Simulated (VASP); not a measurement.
# Settings for FeO: self-consistent run

FeO, Cm (no. 8), 2 atoms in the cell. PBE; PAW potentials Fe, O (PBE set). VASP 6.6.1. The atoms are moved at random off their ideal places.

Wanted: energy within 1 meV/atom; forces within 0.005 eV/Å; pressure within 0.1 GPa.

POSCAR:
```
FeO
1.0
    0.0000000000      2.1554000000      2.1554000000
    2.1554000000      0.0000000000      2.1554000000
    2.1554000000      2.1554000000      0.0000000000
Fe O
1 1
Direct
   -0.0071560000      0.0048320000     -0.0004070000
    0.4970370000      0.4970260000      0.5014310000
```

## FFT grids and symmetry tolerance typed by hand

| FFT grids and symmetry tolerance typed by hand | Energy less reference (meV/atom) | Forces, largest deviation (eV/Å) | Pressure (GPa) | SCF iterations |
|---|---|---|---|---|
| default | 0.0 | 0.0000 | -1.41 | 17 |
| NGX, NGY, NGZ = 28, 28, 28 | 0.0 | 0.0002 | -1.41 | 17 |
| NGX, NGY, NGZ = 18, 18, 18 | 0.0 | 0.0004 | -1.41 | 17 |
| NGX, NGY, NGZ = 14, 14, 14 | -4.8 | 0.0007 | -1.22 | 17 |
| NGX, NGY, NGZ = 12, 12, 12 | 5.4 | 0.0016 | -2.65 | 16 |
| NGXF, NGYF, NGZF = 32, 32, 32 | 0.0 | 0.0004 | -1.42 | 17 |
| NGXF, NGYF, NGZF = 64, 64, 64 | 0.0 | 0.0001 | -1.41 | 17 |
| SYMPREC = 0.001 | 0.0 | 0.0002 | -1.38 | 16 |
| SYMPREC = 1e-08 | 0.0 | 0.0000 | -1.41 | 17 |
| EWALD_CUTOFF = 2.0 | -2621.1 | 0.0360 | 66.00 | 17 |
| EWALD_CUTOFF = 8.0 | 0.0 | 0.0000 | -1.41 | 17 |

Chosen: SYMPREC = 0.001; it ran faster than the first row here, though the host's load varied.

## The input

INCAR:
```
SYSTEM = FeO
PREC = Accurate
ENCUT = 450
EDIFF = 1E-7
ISMEAR = 0
SIGMA = 0.02
LREAL = .FALSE.
LASPH = .TRUE.
ALGO = Normal
NELM = 100
ISIF = 2
LWAVE = .FALSE.
LCHARG = .FALSE.
ISPIN = 2
MAGMOM = 3 0
LORBIT = 11
LMAXMIX = 4
SYMPREC = 0.001
```

KPOINTS:
```
k-points
0
Gamma
  9 9 9
```

Commands:
```
cat potpaw_PBE.64/Fe/POTCAR potpaw_PBE.64/O/POTCAR > POTCAR
mpirun -np 1 vasp_std > vasp.out
```

The chosen input took VASP 6.6.1 33 s on 1 core (Intel Xeon 6975P-C (Granite Rapids)), a shared host.

## An input that fails: an FFT grid typed too coarse

It runs to its end, but against the unchanged starting input it is off by 878.8 meV/atom in the energy, 0.1183 eV/Å in the forces, 29.83 GPa in the pressure.

Changes against the starting input:
```
+ NGX = 8
+ NGY = 8
+ NGZ = 8
```
